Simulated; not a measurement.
Crystal: Ti2O.

```
Ti O
1.0
     2.91940    0.00000    0.00000
    -1.45970    2.52827    0.00000
     0.00000    0.00000    4.71300
Ti O
2 1
Cartesian
  0.0000 1.6855 3.3993
  1.4597 0.8428 1.3137
  0.0000 0.0000 0.0000
```

Program: an electronic-structure code. Alike in all runs: no spin polarisation; cell as given; k mesh 10 × 10 × 6.

Order these runs on this cell by their pressure, lowest first.
A. level r2SCAN+D3(BJ); potentials or basis built-in PAW polarizable; cutoff (eV) 500; smearing methfessel-paxton 0.05 eV; driver chain
B. level exchange-only PBE; potentials or basis PseudoDojo stringent; cutoff (eV) 1252; smearing tetrahedron; driver chain; conventional yes; points for each segment of the path 14
C. level BLYP+D3(BJ)-ATM; potentials or basis built-in PAW polarizable; cutoff (eV) 420; smearing cold 0.01 eV; points for each segment of the path 14
D. level revPBE+U; potentials or basis JTH PAW; U Ti d U = 1 eV; cutoff (eV) 1380; smearing gaussian 0.025 eV; driver calculator; hubbard projectors ortho-atomic; double counting fll (the default)

C (2.5 GPa), A (5.7 GPa), D (16.8 GPa), B (32.8 GPa).

Caveats: the potentials were made for another functional, which shifts forces and pressure (some runs); pairwise dispersion overbinds metals, which lowers pressure and volume (some runs); the pressure on the cell as given is tens of GPa (some runs); with tetrahedron occupations forces and stress needn't match the slope of the energy (some runs); the PAW data sets come from PBE, with cores solved anew for the run's functional, which leaves a small shift of forces and pressure (some runs); the PAW data sets were made with another functional, which shifts forces and pressure a little (some runs).

Time and hardware: 4 timed runs behind this (inputs of 3 atoms) took 2.9 to 9.5 s of wall time each, on 2 threads of Arm Neoverse V1. For example: revPBE+U single point, 8.9 s. The hosts were shared with other jobs. The program was a development build.
